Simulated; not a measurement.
Method: DFT PBE, scalar-relativistic, plane waves, PAW. All cells share a 420 eV cutoff and Γ-centred k meshes spaced at most about 0.3 Å⁻¹ (2π included). No spin polarisation.

All energies are static (0 K, no zero-point motion).

Two relaxed structures of SnO2:

A.

```
CELL_PARAMETERS angstrom
4.82719 0.00000 0.00000
0.00000 4.82719 0.00000
0.00000 0.00000 3.23815
ATOMIC_POSITIONS crystal
Sn 0.50000 0.50000 0.50000
Sn 0.00000 0.00000 0.00000
O 0.19342 0.80658 0.50000
O 0.80658 0.19342 0.50000
O 0.30658 0.30658 0.00000
O 0.69342 0.69342 0.00000
```

B.

```
CELL_PARAMETERS angstrom
3.22807 0.00000 0.00000
-1.61403 2.79559 0.00000
0.00000 0.00000 5.48304
ATOMIC_POSITIONS crystal
Sn 0.00000 0.00000 0.00000
O 0.33333 0.66667 0.18449
O 0.66667 0.33333 0.81551
```

Question: Which is lower in energy, and by how much?

Answer: A is lower, by 153 meV/atom. A has the rutile type, space group P4_2/mnm (No. 136), 12.6 Å³/atom and a gap of 0.68 eV on its mesh; B has the cadmium iodide type, space group P-3m1 (No. 164), 16.5 Å³/atom and a gap of 2.30 eV. Counting O atoms around Sn (those within 1.25 times the shortest such distance or 1.15 times the sum of covalent radii), A and B both have Sn 6. Origin: A, reached from a measured cell (COD), among other starts; B, invented.

Weakly bound directions are ill-defined at this level, which has no dispersion term (P-3m1), and this can change margins and order among such cells. Kohn–Sham gaps at this level usually fall short of measured ones. Cells relaxed within their symmetry can be saddle points.
